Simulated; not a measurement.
## LiH: what changed settings do

All trials start from this input:

```yaml
crystal:
  lattice:
    - [0.0, 2.0086193919, 2.0086193919]
    - [2.0086193919, 0.0, 2.0086193919]
    - [2.0086193919, 2.0086193919, 0.0]
  atoms:
    - { symbol: Li, position: [0.0, 0.0, 0.0] }
    - { symbol: H, position: [0.5, 0.5, 0.5] }
basis:
  ecutwfc: 420
kpoints:
  mp_grid: { grid: [10, 10, 10] }
hamiltonian:
  xc: pbe
scf:
  occupations: { method: gaussian, width: 0.1 }
output:
  forces: true
  stress: true
  eigenvalues: true
```

Command:

```bash
dft run input.yaml --threads 1 --pin off --max-ram 1331MiB --backend cpu --events-out ev --progress --plain --runs-dir out
```

The run converges in 6 SCF iterations on 47 irreducible k-points: pressure -0.27 GPa, gap on the sampled k-points 2.99 eV.

Settings here are deliberately varied, not converged. Each trial's input is given as a difference from the reference's; energies are extrapolated to zero smearing where there is one, and pressure is positive in compression. Charged cells sit in a uniform background, and their pressures hang on that convention.

**Question.** Trial 1:

```diff
 crystal:
   atoms:
-    - { symbol: Li, position: [0.0, 0.0, 0.0] }
-    - { symbol: H, position: [0.5, 0.5, 0.5] }
+    - { symbol: Li, position: [0.438, 0.394, 0.997] }
+    - { symbol: H, position: [0.938, 0.894, 1.497] }
+total_charge: 2
 basis:
-  ecutwfc: 420
+  ecutwfc: -300
+  ecutrho_ratio: 10
 kpoints:
-  mp_grid: { grid: [10, 10, 10] }
+  mp_grid: { kspacing: 0.44 }
 hamiltonian:
-  xc: pbe
+  xc: r2scan
 scf:
+  max_iter: 69
+relax:
+  adjacent_minimum: "off"
+  f_tol: 0.008
+  max_steps: 5
+  cell: { fix: [volume] }
```

What does the program give?

**Answer.** The program refuses the input:

```text
Error: invalid value for `basis.ecutwfc`: must be finite and > 0; got -300 eV
```

Next try, with these keys changed back:

```diff
 basis:
-  ecutwfc: -300
+  ecutwfc: 500
```

The program refuses the input:

```text
Error: inconsistent input (relax.cell.fix, crystal.symmetry): fixing [volume] (`angles` and `shape` written out) leaves nothing of the cell free to relax: remove `relax.cell` for a fixed-cell relaxation, or fix less. These quantities alone would leave part of the cell free, but the crystal's symmetry holds that part …
```

Next try, with these keys changed back:

```diff
 crystal:
   atoms:
-    - { symbol: Li, position: [0.438, 0.394, 0.997] }
-    - { symbol: H, position: [0.938, 0.894, 1.497] }
+    - { symbol: Li, position: [0.0, 0.0, 0.0] }
+    - { symbol: H, position: [0.5, 0.5, 0.5] }
```

The message stays the same; the change is kept.

Next try, with these keys changed back:

```diff
-relax:
-  adjacent_minimum: "off"
-  f_tol: 0.008
-  max_steps: 5
-  cell: { fix: [volume] }
```

The run converges in 7 SCF iterations on 20 irreducible k-points: pressure 158 GPa (with the neutralising background of the charged cell), gap on the sampled k-points 45.12 eV.

**Question.** Trial 2:

```diff
 scf:
-  occupations: { method: gaussian, width: 0.1 }
+  occupations: { method: tetrahedron }
+  mixing: { ndim: 4, preconditioner: none }
+  initial_density: { chi_scale: 0, normalization: atom }
+  max_iter: 72
+efield:
+  axis: 4
+  amplitude: 0.1
```

What does the program give?

**Answer.** The program refuses the input:

```text
Error: invalid value for `efield.axis`: must be in [1, 3]; got 4
```

Next try, with these keys changed back:

```diff
-efield:
-  axis: 4
-  amplitude: 0.1
```

The run converges in 6 SCF iterations on 47 irreducible k-points: the reference's energy to 0.01 meV per atom, pressure -0.27 GPa, gap on the sampled k-points 2.99 eV. It warns that the printed bands weren't solved further after the SCF; that forces and stress under tetrahedra may miss the energy's slope.

**Question.** Trial 3:

```diff
 hamiltonian:
-  xc: pbe
+  xc: blyp
 scf:
+  lower_state_search: "off"
+  mixing: { q_tf: 0.71 }
+  initial_density: { chi_scale: 0, normalization: atom }
+  max_iter: 79
```

How does this run end?

**Answer.** The run converges in 6 SCF iterations on 47 irreducible k-points: pressure 0.22 GPa, gap on the sampled k-points 3.43 eV.

**Question.** Trial 4:

```diff
 kpoints:
-  mp_grid: { grid: [10, 10, 10] }
+  mp_grid: { grid: [4, 4, 4], shift: [0, 0, 0.5] }
 scf:
+  max_iter: 100
```

What does the program give?

**Answer.** The run converges in 6 SCF iterations on 10 irreducible k-points: energy 2.66 meV per atom below the reference, pressure -0.42 GPa, gap on the sampled k-points 4.86 eV. It warns that the mesh lowers the symmetry.

**Question.** Trial 5:

```diff
 crystal:
+  symmetry: { detect: false }
 basis:
+  precision: f64
 kpoints:
-  mp_grid: { grid: [10, 10, 10] }
+  mp_grid: { grid: [4, 5, 1], shift: [0.5, 0.5, 0.5] }
 scf:
+  mixing: { beta: 0.23, ndim: 4 }
+  max_iter: 100
 output:
-  forces: true
-  stress: true
+  forces: false
+  stress: false
+relax:
+  adjacent_minimum: "off"
+  f_tol: 0.007
+  max_steps: 30
+  cell: { p_target: 20 }
```

How does this run end?

**Answer.** The relaxation ends after 17 steps and 78 SCF iterations, 895 meV per atom in free energy under its start, at 5.06 Å³/atom: energy 134 meV per atom below the reference, pressure 20.00 GPa, gap on the sampled k-points 8.52 eV.

**Question.** Trial 6 (volume scaled):

```diff
 crystal:
   lattice:
-    - [0.0, 2.0086193919, 2.0086193919]
-    - [2.0086193919, 0.0, 2.0086193919]
-    - [2.0086193919, 2.0086193919, 0.0]
+    - [0.0, 2.0285080061, 2.0285080061]
+    - [2.0285080061, 0.0, 2.0285080061]
+    - [2.0285080061, 2.0285080061, 0.0]
+magnetization:
+  spin_polarized: true
+  initial_magnetization: 3.0
+  spin_locking: { lock_magnetization: hard }
```

What happens?

**Answer.** The run converges in 9 SCF iterations on 47 irreducible k-points: energy 16.83 eV per atom above the reference, pressure 41.88 GPa, no gap, cell moment 3.00 μB. It warns that the SCF threshold is loose for the stress.

**Question.** Trial 7 (volume scaled):

```diff
 crystal:
   lattice:
-    - [0.0, 2.0086193919, 2.0086193919]
-    - [2.0086193919, 0.0, 2.0086193919]
-    - [2.0086193919, 2.0086193919, 0.0]
+    - [0.0, 2.079722119, 2.079722119]
+    - [2.079722119, 0.0, 2.079722119]
+    - [2.079722119, 2.079722119, 0.0]
+  symmetry: { detect: false }
 basis:
-  ecutwfc: 420
+  ecutwfc: 590
 kpoints:
-  mp_grid: { grid: [10, 10, 10] }
+  mp_grid: { kspacing: 0.52 }
 scf:
-  occupations: { method: gaussian, width: 0.1 }
+  occupations: { method: fermi_dirac, width: "0.02 Ry" }
 output:
-  stress: true
+  stress: false
```

How does this run end?

**Answer.** The run converges in 6 SCF iterations on 112 irreducible k-points: energy 10.6 meV per atom above the reference, gap on the sampled k-points 3.06 eV.

**Question.** Trial 8:

```diff
 basis:
-  ecutwfc: 420
+  ecutwfc: "30 Ry"
 scf:
+  mixing: { beta: 1.5 }
+  algorithm: direct_min
+  max_iter: 67
```

How does this run end?

**Answer.** The program refuses the input:

```text
Error: invalid value for `scf.mixing.beta`: must be finite and in (0, 1]; got 1.5
```

Next try, with these keys changed back:

```diff
 scf:
-  mixing: { beta: 1.5 }
```

The run converges in 3 SCF iterations on 47 irreducible k-points: energy 0.29 meV per atom above the reference, pressure -0.27 GPa, gap on the sampled k-points 2.99 eV. It warns that the cutoff lies under the recommended one, 420 eV for these potentials.

**Question.** Trial 9:

```diff
 crystal:
   atoms:
-    - { symbol: Li, position: [0.0, 0.0, 0.0] }
+    - { symbol: Li, position: [0.0, 0.0, 0.0], spin: -4.0 }
+total_charge: 0.25
-basis:
-  ecutwfc: 420
+basis: {}
 kpoints:
-  mp_grid: { grid: [10, 10, 10] }
+  mp_grid: { grid: [3, 9, 3] }
 scf:
-  occupations: { method: gaussian, width: 0.1 }
+  occupations: { method: tetrahedron }
+  lower_state_search: "off"
+  n_extra_bands: 2
 output:
+  populations: true
+magnetization:
+  spin_polarized: true
```

What does the program give?

**Answer.** The run converges in 13 SCF iterations on 16 irreducible k-points: pressure 18.73 GPa (with the neutralising background of the charged cell), no gap, cell moment -0.25 μB. It warns that the printed bands weren't solved further after the SCF; that the starting moments were lost; that the state wasn't tested for a lower one; that the mesh lowers the symmetry; that forces and stress under tetrahedra may miss the energy's slope.

**Question.** Trial 10:

```diff
 hamiltonian:
+  dispersion: d3bj
 scf:
-  occupations: { method: gaussian, width: 0.1 }
+  occupations: { method: fixed }
```

What does the program give?

**Answer.** The run converges in 6 SCF iterations on 47 irreducible k-points: pressure -3.63 GPa, gap on the sampled k-points 2.99 eV.

**Question.** Trial 11:

```diff
 kpoints:
-  mp_grid: { grid: [10, 10, 10] }
+  mp_grid: { kspacing: 0.36 }
 scf:
-  occupations: { method: gaussian, width: 0.1 }
+  occupations: { method: fermi_dirac, width: 0.047 }
+  max_iter: 40
```

What happens?

**Answer.** The run converges in 6 SCF iterations on 29 irreducible k-points: energy 0.05 meV per atom above the reference, pressure -0.27 GPa, gap on the sampled k-points 2.99 eV.

**Question.** Trial 12 (origin moved):

```diff
 crystal:
   atoms:
-    - { symbol: Li, position: [0.0, 0.0, 0.0] }
-    - { symbol: H, position: [0.5, 0.5, 0.5] }
+    - { symbol: Li, position: [0.532, 0.031, 0.206] }
+    - { symbol: H, position: [1.032, 0.531, 0.706] }
 kpoints:
-  mp_grid: { grid: [10, 10, 10] }
+  mp_grid: { grid: [6, 6, 6] }
 hamiltonian:
-  xc: pbe
+  xc: pbesol
 scf:
-  occupations: { method: gaussian, width: 0.1 }
+  occupations: { method: gaussian, width: 0.27 }
+  mixing: { preconditioner: ldos }
+  initial_density: { chi_scale: 0, normalization: atom }
+  max_iter: 71
```

What does the program give?

**Answer.** The run converges in 5 SCF iterations on 16 irreducible k-points: pressure -0.95 GPa, gap on the sampled k-points 2.75 eV.